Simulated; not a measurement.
NbRh:

```
Rh Nb
1.0
     4.51000    0.00000    0.00000
     0.00000    2.81300    0.00000
     0.00000    0.00000    4.80800
Rh Nb
2 2
Direct
  0.75000 0.50000 0.32800
  0.25000 0.50000 0.67200
  0.75000 0.00000 0.81800
  0.25000 0.00000 0.18200
```

Base run:

* Program: an electronic-structure code
* Functional: PBEsol
* Potentials or basis: all-electron LAPW, scalar-relativistic
* Cutoff: 236 eV
* Density cutoff: 942 eV
* Basis error allowed: 0.002 eV/atom
* k mesh: 6 × 9 × 6
* Occupations: fermi-dirac, width 0.05 eV
* Spin: no spin polarisation

Its results: pressure 1.7 GPa; largest force 0.658 eV/Å.

The run is repeated on the same cell with these changes: functional from PBEsol to LDA. What comes out?

Pressure -3.4 GPa; largest force 0.648 eV/Å.

LDA binds more tightly than PBEsol, so the same cell stands under less pressure.

Not every run made on this cell is shown here.

Wall-clock times with 4 atoms in the input: LDA band structure, 58 s; PBEsol band structure, 61 s. They ran on 2 threads of Arm Neoverse V2. The times give a sense of scale, and aren't a controlled comparison. The hosts were shared, so the times are rough. The program was a development build.
